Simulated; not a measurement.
A first try at a calculation of the elastic constants of GaSb, space group I-4m2, using the program through its Python package.

Run as a notebook:

```python
import warnings

import dft as az
import numpy as np
```

```python
warnings.simplefilter('ignore', az.DeckWarning)

xtal = (
    az.Lattice.of((-2.753434, 2.753434, 1.590707), (2.753434, -2.753434, 1.590707), (2.753434, 2.753434, -1.590707))
    .atom('Ga', (0.25, 0.75, 0.5))
    .atom('Sb', (0.0, 0.0, 0.0))
)
```

```python
xtal.resolved().tree()['lattice']
```

    ((-2.753434, 2.753434, 1.590707), (2.753434, -2.753434, 1.590707), (2.753434, 2.753434, -1.590707))

```python
job = (
    xtal.calculation()
    .functional('pbesol')
    .basis(28 * az.Ry)
    .accuracy('medium')
    .occupations(az.OccupationsMethod.FIXED)
    .kpoints(8, 8, 8)
)
out = job.elastic(az.ElasticMode.RELAXED_ION).run(threads=1)
elastic = out.elastic

C = np.asarray(elastic.c_gpa)
for i in range(6):
    for j in range(i, 6):
        if abs(C[i, j]) > 0.05:
            print(f'C{i + 1}{j + 1} = {C[i, j]:.1f} GPa')
print('smallest eigenvalue of C:', round(elastic.stability.min_eigenvalue_gpa, 1), 'GPa; tensor positive definite:', elastic.stability.min_eigenvalue_gpa > 0)
# averaged moduli need a positive definite tensor
if elastic.stability.min_eigenvalue_gpa > 0:
    for name, value in elastic.moduli.to_plain().items():
        print(f'{name:14s} {value:9.3f}')
    S = np.linalg.inv(elastic.c_gpa)
    print('Young modulus along x, y, z (GPa):', np.round(1 / np.diag(S)[:3], 1))
    print('linear compressibility along x, y, z (1/TPa):', np.round(1000 * S[:3, :3].sum(axis=1), 2))
```

    RunWarning: iter 1: σ=0 fill of 14 bands saw a band overlap (occupied 11.5934 eV > unoccupied 7.7656 eV) — on an unconverged iterate often a transient of an unconverged empty band; one that stands at the close is told there (band_overlap_at_count); if the run fails to converge, the spectrum is likely genuinely metallic at σ=0 — use a smearing of finite width or the tetrahedron method (which not every kind of run takes: see the entry of scf.occupations.method in the input reference), with at least one empty band (raise scf.n_extra_bands, or leave it out; where the count is already the smallest k-point's plane-wave count, raise basis.ecutwfc first)
    RunWarning: this SCF's forces and stress, whichever it reports, may be less accurate than they should be. Ahead of them the orbitals were solved, by the loop's own last solve, its closing phase or the close (the residual-converged pass), until each band's occupation times the norm of its residual had passed under 1.0e-8 eV. As they were assembled the largest stood at 1.9e-7 eV, and the occupations differed by up to 0.0e0 from those filled behind that solve. Where the close made that solve, it may have left the residual there: it fell short, which an eigensolver_not_converged notice then says, or the filling made behind it gave a band more weight than it was solved under. Else, and wherever the close made none, a later solve or fill of the close moved the state: the band table's solve, or the re-solve that a product which reads orbitals off this SCF asks for (a displaced member of a phonon batch makes neither). The energies are not touched. Against a later solve or fill, where the forces or the stress matter at this accuracy, take them from a run of their own, whose close makes neither: with output.eigenvalues: false, with output.band_residual_tolerance removed where the deck types [...]
    RunWarning: a fill by count may have filled part of one level: at k-index 45 the highest filled band, 8.118589 eV, and the lowest empty band, 8.118589 eV, stand 5.329e-15 eV apart, within the solve's uncertainty, 3.162e-7 eV. If they are one level, whatever splits it, however little, can move the result. A smearing (`scf.occupations.method` with a `width`) well over the split that the run's distortions make, where the deck can take one, can fill the level evenly. On an open shell (a free atom, a radical) an even fill, a smearing's or one that the run's symmetry operations hold, can lie tenths of an eV above a state that splits the level, and an energy difference taken against it is then off by as much. To look for that state on an open shell, re-run with `crystal.symmetry.detect: false`, without `crystal.symmetry.time_reversal: true` (on a non-collinear deck from a starting moment too), where the deck allows it, and compare the energies; that run can end on one of several states, or fail to converge. If the gap is true, a tighter SCF threshold (`scf.convergence.dr2_threshold`, or `saddle.dr2_threshold`, `phonons.dr2_threshold` by `fd` or `hamiltonian.hubbard.lr.dr2_threshold` [...]
    RunWarning: the bands overlap at the fill by count (14 filled at each k-point of a channel): the highest filled level, 11.596307 eV at k-index 4, stands 3.8308 eV over the lowest empty one, 7.765482 eV at k-index 46, so that a fill of the lowest levels lies lower and no gap is reported. A metal, or a carrier in a host's bands, wants a smearing of finite width or the tetrahedron method (`scf.occupations.method`). A defect's level that its images broaden is meant whole, and this fill is then the right one; a shifted mesh or single k-points narrow the overlap
    Traceback (most recent call last):
      File "<cell 4>", line 9, in <module>
        out = job.elastic(az.ElasticMode.RELAXED_ION).run(threads=1)
      ...
    dft.NonConvergedError: elastic constants: refused after the reference cell's SCF. The lowest 14 bands at every k-point are filled, with no smearing (scf.occupations.method: fixed, or a scf.occupations.width too small to smear). At k = (0.250000, 0.250000, -0.250000) (k-index 45) the highest filled band, 8.118589 eV, and the lowest empty band, 8.118589 eV, cannot be told apart: 5.329e-15 eV apart, within the solve's uncertainty, 3.162e-7 eV. If they are one level, only part of it is filled; where a distorted cell splits that level, the result keeps changing however small elastic.amplitude is made. If the two levels are distinct, lower that uncertainty (tighten scf.convergence.dr2_threshold (unset: the batch's own, tighter default); where that does not lower it, raise scf.n_extra_bands). Otherwise set scf.occupations.method: fermi_dirac with scf.occupations.width left out (that changes the method: the result is a smeared one, and can differ much where the gap is narrow; this check is not made under a smearing, and the result can still depend on the amplitude or on the k-point mesh: how to check it, for each kind of run, stands in the Limitations named next). See [...]

Find the fault and give the corrected session.

The fault: fixed occupations, though the bands overlap at this level of theory. The change:

```diff
--- before
+++ after
@@
     .accuracy('medium')
-    .occupations(az.OccupationsMethod.FIXED)
+    .occupations('fermi_dirac', width=0.05)
     .kpoints(8, 8, 8)
```

Notebook, run cell by cell (the value of a cell's last expression is shown):

(earlier cells as before)

In [4]:
```python
job = (
    xtal.calculation()
    .functional('pbesol')
    .basis(28 * az.Ry)
    .accuracy('medium')
    .occupations('fermi_dirac', width=0.05)
    .kpoints(8, 8, 8)
)
out = job.elastic(az.ElasticMode.RELAXED_ION).run(threads=1)
elastic = out.elastic

C = np.asarray(elastic.c_gpa)
for i in range(6):
    for j in range(i, 6):
        if abs(C[i, j]) > 0.05:
            print(f'C{i + 1}{j + 1} = {C[i, j]:.1f} GPa')
print('smallest eigenvalue of C:', round(elastic.stability.min_eigenvalue_gpa, 1), 'GPa; tensor positive definite:', elastic.stability.min_eigenvalue_gpa > 0)
# averaged moduli need a positive definite tensor
if elastic.stability.min_eigenvalue_gpa > 0:
    for name, value in elastic.moduli.to_plain().items():
        print(f'{name:14s} {value:9.3f}')
    S = np.linalg.inv(elastic.c_gpa)
    print('Young modulus along x, y, z (GPa):', np.round(1 / np.diag(S)[:3], 1))
    print('linear compressibility along x, y, z (1/TPa):', np.round(1000 * S[:3, :3].sum(axis=1), 2))
```
```text
C11 = 58.9 GPa
C12 = 83.2 GPa
C13 = 14.0 GPa
C22 = 58.9 GPa
C23 = 14.0 GPa
C33 = 91.0 GPa
C44 = 24.3 GPa
C55 = 24.3 GPa
C66 = 46.0 GPa
smallest eigenvalue of C: -24.3 GPa; tensor positive definite: False
```

What to keep in mind:
- The settings weren't tested for convergence.
- The cutoff lies under the one recommended for these potentials.
- Under the recommended cutoff a pressure can be off by several GPa, even in sign.
- The mesh is modest for a metal, so energies can be off by several to tens of meV an atom and pressures by half a GPa or more; differences at equal mesh fare better.
- The cell stands under an uneven stress, so these stress-strain coefficients aren't symmetric, and eigenvalues smaller than that stress decide nothing.
- This cell is a computed structure, which may not be the phase found in nature.
- The constants belong to the cell that was strained; where it wasn't relaxed first it may be under stress.
- The script silences the warnings on its input, which a real study should read.
- Finished in 4.7 min on 1 thread of Intel(R) Xeon(R) Processor @ 2.30GHz, on a shared host, peak memory 0.63 GiB.

(A comment or docstring line of the script was reworded after the run, the code is as it ran.)
